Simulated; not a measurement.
An input for Ni

System: Ni, an experimental structure (space group Fm-3m); the cell holds 1 atom. Source: COD entry 9012979; it may be a high-temperature, high-pressure or metastable form.

Computed with DFT, PBE, PAW, plane waves, scalar-relativistic in a development build ahead of 0.2.0.

```yaml
crystal:
  lattice:
    - [0.0, 1.76715, 1.76715]
    - [1.76715, 0.0, 1.76715]
    - [1.76715, 1.76715, 0.0]
  atoms:
    - { symbol: Ni, position: [0.0, 0.0, 0.0], spin: 2.0 }
magnetization:
  spin_polarized: true
hamiltonian:
  xc: pbe
  pseudopotentials: { kind: paw }
basis:
  ecutwfc: 420
kpoints:
  mp_grid: { grid: [11, 11, 11] }
scf:
  occupations: { method: fixed }
  lower_state_search: "off"
  max_iter: 60
output:
  forces: true
  stress: true
```

A small moment in a metal is sensitive to the mesh and the smearing. With one magnetic atom in the cell its copies can only be parallel; orders in a larger cell may lie lower. Only one magnetic start was run, with no search, so the state need not be the lowest.

Machine: 2 threads of Arm Neoverse N1, with other jobs on the host.

**Question.** Does the program run this input?

**Answer.** No, it refuses it: inconsistent input (scf.occupations.method, magnetization): a σ = 0 step fill (method: fixed, or a smearing width below the step floor) with no hard lock on the total moment puts the same N_el/2 bands in each spin channel, which gives a total moment of zero, but the starting moments sum to +2.0000 μB; make the starting moments (crystal.atoms[].spin / magnetization.per_species / magnetization.initial_magnetization) sum to zero, or set magnetization.spin_locking.lock_magnetization: hard with an even integer magnetization.initial_magnetization, or use a smearing method with a finite width, such as fermi_dirac

**Question.** What has to change?

**Answer.** The setting at fault is “fixed occupations”: with Fermi–Dirac smearing of 0.1 eV and the automatic number of bands the same cell converges in 9 iterations, spin-polarised, site moments Ni1 0.63 μB, total 0.59 μB per cell, no gap on the k-mesh. Changes that cure it: Fermi–Dirac smearing of 0.1 eV (9 iterations).
